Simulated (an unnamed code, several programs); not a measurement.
CaZn2As2 (started from an entry of an open crystallographic database), relaxed with r2SCAN in the unnamed code (plane waves, PAW): it is trigonal, P-3m1 (No. 164); a = 4.147 Å, c = 6.988 Å in the conventional setting, 20.82 Å³ an atom. Ca has 6 As at 3.00 Å; Zn has 4 As at 2.51–2.59 Å; As has 4 Zn at 2.51–2.59 Å and 3 Ca at 3.00 Å. The cell was then scaled with its shape and fractional coordinates held, which makes it stiffer than a relaxed compression. Calculated for a static, non-magnetic cell.

| V (Å³/atom) | E (meV/atom) |
| --- | --- |
| 19.567 | 17.91 |
| 20.816 | 0.00 |
| 21.440 | 3.87 |
| 22.065 | 14.63 |

Task: Pass a cubic E = c₀ + c₁u + c₂u² + c₃u³, with u = V − 20.972 Å³, through these points.

Result: c₀ = 0.26, c₁ = +3.220, c₂ = 10.027, c₃ = -0.8602 (meV and Å³).

Task: Where is the minimum, and what bulk modulus follows?

Result: dE/du = 0 at u = -0.157, so V₀ = 20.81 Å³. B = V₀ d²E/dV² = 20.81 × (2c₂ + 6c₃u) = 20.81 × 20.866 = 434 meV/Å³, and 1 meV/Å³ is 0.16022 GPa: 70 GPa. A third-order Birch-Murnaghan fit to all five points gives 20.81 Å³ and 69 GPa.

Task: Predict the energy and the pressure at the withheld volume, 20.191 Å³.

Result: With u = -0.781: E ≈ 4.27 meV and P = −dE/dV ≈ +2.25 GPa. The run gives 4.22 meV and, from its stress, +2.23 GPa.

Timing: 5 of the runs behind this (r2SCAN single point; inputs of 5 atoms) took 8.6 to 9.7 s of wall time each (median 9.3 s), on 2 threads of Arm Neoverse V1. Launch command: `dft run input.yaml --threads 2 --pin off --max-ram 3686MiB --backend cpu --events-out ev --progress --plain --runs-dir out`. The hosts were shared, so the times are rough. The unnamed code was a development build.
